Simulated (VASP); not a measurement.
# MoSe2 (P6_3/mmc) in VASP: settings compared, part 2 of 2

VASP 6.6.1.

### Step 3. Relaxation of cell and atoms, PBE+D3(BJ)

This run uses another cell than the first one, of 19.74 Å³/atom, 0.981 times its volume.

INCAR reads:

```
PREC = Accurate
ENCUT = 600
EDIFF = 1E-7
ISMEAR = 0
SIGMA = 0.03
LREAL = False
LASPH = True
NELM = 80
ALGO = Normal
ISIF = 3
LWAVE = False
LCHARG = False
GGA = PE
IVDW = 12
IBRION = 2
NSW = 90
EDIFFG = -0.005
```

KPOINTS reads:

```
regular mesh
0
Gamma
  9 9 2
```

POSCAR reads:

```
MoSe2                                   
1.0
    3.2786638812      0.0000000000     -0.0000000000
   -1.6393319406      2.8394062139      0.0000000000
   -0.0000000000     -0.0000000000     12.7249985784
  Mo              Se            
     2     4
Direct
     0.3333333300000021    0.6666666699999979    0.2500000000000000
     0.6666666699999979    0.3333333300000021    0.7500000000000000
     0.3333333300000021    0.6666666699999979    0.6183308924702399
     0.6666666699999979    0.3333333300000021    0.1183308924702399
     0.3333333300000021    0.6666666699999979    0.8816691075297601
     0.6666666699999979    0.3333333300000021    0.3816691075297601
```

Potentials or basis: VASP PAW PBE potentials, release 64 (Mo_sv, Se).

The run is started by

```bash
$ cat potpaw_PBE.64/Mo_sv/POTCAR potpaw_PBE.64/Se/POTCAR > POTCAR
$ mpirun -np 1 vasp_std > vasp.out
```

OUTCAR:

```text
PREC = Accurate
   ENCUT = 600
   EDIFF = 1E-7
   ISMEAR = 0
   LREAL = False
   LASPH = True
   NELM = 80
   ISIF = 3
   GGA = PE
   IVDW = 12
   IBRION = 2
   NSW = 90
   EDIFFG = -0.005
 IVDW          = 12

 ion  position               nearest neighbor table
   1  0.333  0.667  0.250-   4 2.53   6 2.53   4 2.53   6 2.53   4 2.53   6 2.53
   2  0.667  0.333  0.750-   3 2.53   5 2.53   3 2.53   5 2.53   3 2.53   5 2.53
   3  0.333  0.667  0.618-   2 2.53   2 2.53   2 2.53
   4  0.667  0.333  0.118-   1 2.53   1 2.53   1 2.53
   5  0.333  0.667  0.882-   2 2.53   2 2.53   2 2.53
[... 1030 lines left out ...]
  -------------------------------------------------------------------------------------
  Total      -0.00797    -0.00797     0.02165     0.00000     0.00000    -0.00000
  in kB      -0.10784    -0.10784     0.29284     0.00000     0.00000    -0.00000
  external pressure =        0.03 kB  Pullay stress =        0.00 kB

 VOLUME and BASIS-vectors are now :
 -----------------------------------------------------------------------------
  energy-cutoff  :      600.00
  volume of cell :      118.46
      direct lattice vectors                 reciprocal lattice vectors
     3.278663881  0.000000000  0.000000000     0.305002292  0.176093156  0.000000000
    -1.639331941  2.839406214  0.000000000     0.000000000  0.352186311  0.000000000
     0.000000000  0.000000000 12.724998578     0.000000000  0.000000000  0.078585470

 POSITION                                       TOTAL-FORCE (eV/Angst)
 -----------------------------------------------------------------------------------
     -0.00000      1.89294      3.18125        -0.000000      0.000000      0.000000
      1.63933      0.94647      9.54375         0.000000     -0.000000      0.000000
     -0.00000      1.89294      7.86826         0.000000     -0.000000      0.000053
      1.63933      0.94647      1.50576         0.000000      0.000000      0.000053
     -0.00000      1.89294     11.21924         0.000000      0.000000     -0.000053
      1.63933      0.94647      4.85674        -0.000000      0.000000     -0.000053
 -----------------------------------------------------------------------------------
    total drift:                               -0.000013      0.000008     -0.000000

  FREE ENERGIE OF THE ION-ELECTRON SYSTEM (eV)
  ---------------------------------------------------
  free  energy   TOTEN  =       -42.6843956872 eV

  energy  without entropy=      -42.6843956872  energy(sigma->0) =      -42.68439569

 reached required accuracy - stopping structural energy minimisation
```

CONTCAR:

```text
MoSe2
   1.00000000000000
     3.2786638812000000    0.0000000000000000    0.0000000000000000
    -1.6393319406000000    2.8394062138999998    0.0000000000000000
     0.0000000000000000    0.0000000000000000   12.7249985783999993
  Mo              Se
     2     4
Direct
     0.3333333300000021    0.6666666699999979    0.2500000000000000
     0.6666666699999979    0.3333333300000021    0.7500000000000000
     0.3333333300000021    0.6666666699999979    0.6183308924702402
     0.6666666699999979    0.3333333300000021    0.1183308924702402
     0.3333333300000021    0.6666666699999979    0.8816691075297598
     0.6666666699999979    0.3333333300000021    0.3816691075297598

  0.00000000E+00  0.00000000E+00  0.00000000E+00
  0.00000000E+00  0.00000000E+00  0.00000000E+00
  0.00000000E+00  0.00000000E+00  0.00000000E+00
  0.00000000E+00  0.00000000E+00  0.00000000E+00
  0.00000000E+00  0.00000000E+00  0.00000000E+00
  0.00000000E+00  0.00000000E+00  0.00000000E+00
```

It took 79 s on 1 thread of AMD EPYC 9R45 (Zen 5), shared host; peak memory 0.29 GiB.

Results:

* Free energy: -42.6844 eV
* Pressure after relaxing: 0.0 GPa
* Band gap on the k mesh: 0.84 eV, indirect (least direct gap 1.46 eV)
* Dispersion energy per atom: -0.479 eV

Final structure:
```
CELL_PARAMETERS angstrom
3.27866 0.00000 0.00000
-1.63933 2.83941 0.00000
0.00000 0.00000 12.72500
ATOMIC_POSITIONS crystal
Mo 0.33333 0.66667 0.25000
Mo 0.66667 0.33333 0.75000
Se 0.33333 0.66667 0.61833
Se 0.66667 0.33333 0.11833
Se 0.33333 0.66667 0.88167
Se 0.66667 0.33333 0.38167
```

Levels at points of the mesh, in eV from the valence-band top:
```tsv
k point	band 24	band 25	band 26	band 27	band 28	band 29
(0.00, 0.00, 0.00)	-1.19	-0.68	0.00	2.46	2.47	2.54
(0.00, 0.00, 0.50)	-1.51	-0.16	-0.16	2.47	2.47	2.47
```

Caveat: the relaxation stopped at its first step, so nothing moved; an odd mesh through Γ misses points on the zone boundary, where band edges often lie.

### Step 4. Relaxation of cell and atoms, rev-vdW-DF2

INCAR reads:

```
  PREC = Accurate
  ENCUT = 600
  EDIFF = 1E-6
  ISMEAR = 0
  SIGMA = 0.03
  LREAL = F
  LASPH = T
  NELM = 80
  ALGO = Normal
  ISIF = 3
  LWAVE = F
  LCHARG = F
  GGA = MK
  LUSE_VDW = T
  AGGAC = 0.0
  PARAM1 = 0.1234
  PARAM2 = 0.711357
  ZAB_VDW = -1.8867
  IBRION = 2
  NSW = 90
  EDIFFG = -0.01
```

KPOINTS is that of step 3.

POSCAR reads:

```
MoSe2
1.0
    3.2880000000      0.0000000000      0.0000000000
   -1.6440000000      2.8474915300      0.0000000000
    0.0000000000      0.0000000000     12.9000000000
Mo Se
2 4
Direct
    0.3333333300      0.6666666700      0.2500000000
    0.6666666700      0.3333333300      0.7500000000
    0.3333333300      0.6666666700      0.6250000000
    0.6666666700      0.3333333300      0.1250000000
    0.3333333300      0.6666666700      0.8750000000
    0.6666666700      0.3333333300      0.3750000000
```

The run is started by

```bash
$ cat potpaw_PBE.64/Mo_sv/POTCAR potpaw_PBE.64/Se/POTCAR > POTCAR
$ mpirun -np 1 vasp_std > vasp.out
```

Wall time 61 min (1 thread of Intel Xeon Platinum 8375C at 2.90GHz (Ice Lake), shared host); peak memory 0.76 GiB.

Results (log left out):

```yaml
Free_energy: -29.3431 eV
Relaxed_volume: 20.53 Å³/atom
Relaxed_cell: a = 3.304 Å, b = 3.304 Å, c = 13.032 Å, α = 90.00°, β = 90.00°, γ = 120.00°
Space_group_after_relaxing_to_0.05_Å: P6_3/mmc (No. 194)
Energy_gained_by_relaxing: 28.6 meV/atom
Ionic_steps: 16
Pressure_after_relaxing: 0.0 GPa
Largest_force_after_relaxing: 0.006 eV/Å
Band_gap_on_the_k_mesh: 0.91 eV, indirect (least direct gap 1.41 eV)
```

Forces on the atoms (eV/Å):
```
Mo   0.000  0.000  0.000
Mo   0.000  0.000  0.000
Se   0.000  0.000 -0.006
Se   0.000  0.000 -0.006
Se   0.000  0.000  0.006
Se   0.000  0.000  0.006
```

Step by step:
| step | energy change (eV) | largest force (eV/Å) | pressure (GPa) | volume (Å³) |
| --- | --- | --- | --- | --- |
| 1 | 0.0000 | 1.2472 | 6.75 | 120.78 |
| 2 | 0.4134 | 1.6481 | -10.99 | 136.18 |
| 3 | -0.1638 | 0.0517 | -0.78 | 125.79 |
| 4 | -0.1641 | 0.0969 | -0.49 | 125.57 |
| 5 | -0.1641 | 0.1171 | -0.38 | 125.48 |
| 6 | -0.1688 | 0.0645 | -0.01 | 124.66 |
| 7 | -0.1689 | 0.0539 | 0.07 | 124.49 |
| 8 | -0.1693 | 0.0080 | -0.20 | 124.57 |
| 9 | -0.1694 | 0.0019 | -0.26 | 124.58 |
| 10 | -0.1696 | 0.0025 | -0.25 | 124.51 |
| 11 | -0.1702 | 0.0023 | -0.25 | 124.30 |
| 12 | -0.1712 | 0.0034 | -0.17 | 123.87 |
| 13 | -0.1717 | 0.0053 | -0.06 | 123.00 |
| 14 | -0.1717 | 0.0048 | -0.09 | 123.24 |
| 15 | -0.1717 | 0.0130 | 0.07 | 123.12 |
| 16 | -0.1718 | 0.0057 | 0.00 | 123.17 |

Final structure:
```yaml
crystal:
  lattice:
    - [3.30359, 0.00000, 0.00000]
    - [-1.65179, 2.86099, 0.00000]
    - [0.00000, 0.00000, 13.03159]
  atoms:
    - { symbol: Mo, position: [0.33333, 0.66667, 0.25000] }
    - { symbol: Mo, position: [0.66667, 0.33333, 0.75000] }
    - { symbol: Se, position: [0.33333, 0.66667, 0.62133] }
    - { symbol: Se, position: [0.66667, 0.33333, 0.12133] }
    - { symbol: Se, position: [0.33333, 0.66667, 0.87867] }
    - { symbol: Se, position: [0.66667, 0.33333, 0.37867] }
```

Levels at points of the mesh, in eV from the valence-band top:
| k point | band 22 | band 23 | band 24 | band 25 | band 26 | band 27 | band 28 | band 29 | band 30 | band 31 |
| --- | --- | --- | --- | --- | --- | --- | --- | --- | --- | --- |
| (0.00, 0.00, 0.00) | -1.44 | -1.44 | -1.06 | -0.79 | 0.00 | 2.47 | 2.47 | 2.53 | 2.53 | 2.62 |
| (0.00, 0.00, 0.50) | -1.46 | -1.46 | -1.46 | -0.18 | -0.18 | 2.48 | 2.48 | 2.48 | 2.48 | 2.73 |

Caveat: the PAW data sets were made with another functional, which shifts forces and pressure a little; an odd mesh through Γ misses points on the zone boundary, where band edges often lie. Zero-point motion and thermal expansion aren't in these numbers.

### Step 5. Relaxation of cell and atoms, rev-vdW-DF2

This run uses another cell than the first one, of 20.53 Å³/atom, 1.020 times its volume.

INCAR: that of step 4 with these lines changed.

```diff
@@ -2,3 +2,3 @@
   ENCUT = 600
-  EDIFF = 1E-6
+  EDIFF = 1E-7
   ISMEAR = 0
@@ -20,2 +20,2 @@
   NSW = 90
-  EDIFFG = -0.01
+  EDIFFG = -0.005
```

KPOINTS is that of step 4.

POSCAR reads:

```
MoSe2                                   
1.0
    3.3035869251     -0.0000000000      0.0000000000
   -1.6517934625      2.8609902031      0.0000000000
   -0.0000000000     -0.0000000000     13.0315895773
  Mo              Se            
     2     4
Direct
     0.3333333300000021    0.6666666699999979    0.2500000000000000
     0.6666666699999979    0.3333333300000021    0.7500000000000000
     0.3333333300000021    0.6666666699999979    0.6213321846833352
     0.6666666699999979    0.3333333300000021    0.1213321846833351
     0.3333333300000021    0.6666666699999979    0.8786678153166648
     0.6666666699999979    0.3333333300000021    0.3786678153166649
```

The run is started by

```bash
$ cat potpaw_PBE.64/Mo_sv/POTCAR potpaw_PBE.64/Se/POTCAR > POTCAR
$ mpirun -np 1 vasp_std > vasp.out
```

It took 8.9 min on 1 thread of Intel Xeon Platinum 8375C at 2.90GHz (Ice Lake), shared host; peak memory 0.75 GiB.

The run converged. Its results:

| Quantity | Value |
| --- | --- |
| Free energy | -29.3437 eV |
| Energy gained by relaxing | 0.0 meV/atom |
| Ionic steps | 2 |
| Pressure after relaxing | 0.0 GPa |
| Band gap on the k mesh | 0.91 eV, indirect (least direct gap 1.42 eV) |

Forces on the atoms (eV/Å):
```
Mo   0.000  0.000  0.000
Mo   0.000  0.000  0.000
Se   0.000  0.000  0.003
Se   0.000  0.000  0.003
Se   0.000  0.000 -0.003
Se   0.000  0.000 -0.003
```

Final structure:
```xyz
6
Lattice="3.3032 0.0000 0.0000 -1.6516 2.8607 0.0000 0.0000 0.0000 13.0347" Properties=species:S:1:pos:R:3 pbc="T T T"
Mo    0.0000    1.9071    3.2587
Mo    1.6516    0.9536    9.7760
Se    0.0000    1.9071    8.0986
Se    1.6516    0.9536    1.5813
Se    0.0000    1.9071   11.4534
Se    1.6516    0.9536    4.9361
```

Levels at points of the mesh, in eV from the valence-band top:
```tsv
k point	band 23	band 24	band 25	band 26	band 27	band 28	band 29	band 30
(0.00, 0.00, 0.00)	-1.43	-1.06	-0.79	0.00	2.47	2.47	2.54	2.54
(0.00, 0.00, 0.50)	-1.46	-1.46	-0.18	-0.18	2.49	2.49	2.49	2.49
```

Caveat: the PAW data sets were made with another functional, which shifts forces and pressure a little; an odd mesh through Γ misses points on the zone boundary, where band edges often lie.
